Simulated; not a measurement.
SiSe₂ (Ibam) from a database of computed structures, relaxed with r2SCAN+rVV10 in a plane-wave code. Space group Ibam (No. 72), orthorhombic; conventional cell a = 5.979 Å, b = 9.595 Å, c = 5.847 Å, 27.96 Å³ an atom. Around Si lie 4 Se at 2.28 Å; around Se lie 2 Si at 2.28 Å.

The axes x, y and z are those of this cell:
```xyz
6
Lattice="4.1381 -4.7977 -0.6031 4.1381 4.7977 -0.6031 -3.4430 0.0000 4.7260" Properties=species:S:1:pos:R:3 pbc="T T T"
Si    1.5559   -4.7978    2.9415
Si    3.2773    4.7978    0.5785
Se    5.5140    1.1908    0.3988
Se    1.0407    1.1908    0.7581
Se   -0.6808   -1.1908    3.1212
Se    3.7925   -1.1908    2.7618
```

Unstrained: The PBE gap is indirect, 1.688 eV (k = (0.292, 0.297, 0) to Y), below the direct gap of 1.906 eV at Y. r2SCAN gives an indirect gap of 2.039 eV, from k = (0.292, 0.297, 0) to Y; the least direct gap is 2.264 eV at Y. The HSE06 gap is indirect, 2.621 eV (k = (0.292, 0.297, 0) to Y), below the direct gap of 2.862 eV at Y. Meshes: PBE 6×6×6, r2SCAN 6×6×6, HSE06 4×4×4. Strains are changes of length per length, and xy shears are angles. After each strain the atoms were relaxed again with r2SCAN+rVV10 in this cell and within any symmetry left, so distortions that break it or need a larger cell weren't tested; points keep the names that they have in the unstrained zone. Spin-unpolarised throughout; all numbers are computed.

**Question.** Estimate what uniaxial -1.64 % along z, other directions held does to the gap.

**Answer.** PBE: the gap goes from 1.688 to 1.655 eV (-0.033 eV). r2SCAN: the gap goes from 2.039 to 2.008 eV (-0.031 eV). HSE06: the gap goes from 2.621 to 2.583 eV (-0.038 eV).

**Question.** Estimate what xy shear, engineering strain (angle) +5.13 % does to the gap.

**Answer.** PBE: the gap goes from 1.688 to 1.684 eV (-0.004 eV); the edges go from (0.292, 0.297, 0) → Y to (0.328, 1/4, 0) → Y. r2SCAN: the gap goes from 2.039 to 2.035 eV (-0.004 eV); the edges go from (0.292, 0.297, 0) → Y to (0.328, 1/4, 0) → Y. HSE06: the gap goes from 2.621 to 2.616 eV (-0.005 eV); the edges go from (0.292, 0.297, 0) → Y to (0.328, 1/4, 0) → Y.

**Question.** Estimate what uniaxial -5.76 % along y, other directions held does to the gap.

**Answer.** PBE: the gap goes from 1.688 to 1.545 eV (-0.143 eV). r2SCAN: the gap goes from 2.039 to 1.897 eV (-0.142 eV). HSE06: the gap goes from 2.621 to 2.461 eV (-0.160 eV).

Spin-orbit coupling is left out.

Where an edge lies off the special points, it is a point of the mesh or the k point where a search put PBE's edge or least direct gap, reused for the other functionals, whose own edges may lie a little apart.

Coordinates of k points refer to the reciprocal vectors of the primitive cell of the runs.

The meshes of the hybrids are coarse, so their gaps aren't converged to the digits shown.

Wall times with 6 atoms in the input: PBE single point (4 runs), 4.2 to 6.7 s each; r2SCAN single point (4 runs), 8.9 to 14 s each; HSE06 single point (4 runs), 1.7 to 2.9 min each. They ran on 4 threads of Intel Xeon 6975P-C (Granite Rapids). Launch command: `dft run input.yaml --threads 4 --pin off --max-ram 4608MiB --backend cpu --events-out ev --progress --plain --runs-dir out`. Each time covers all that its run computed. The hosts were shared with other jobs. The program was a development build.
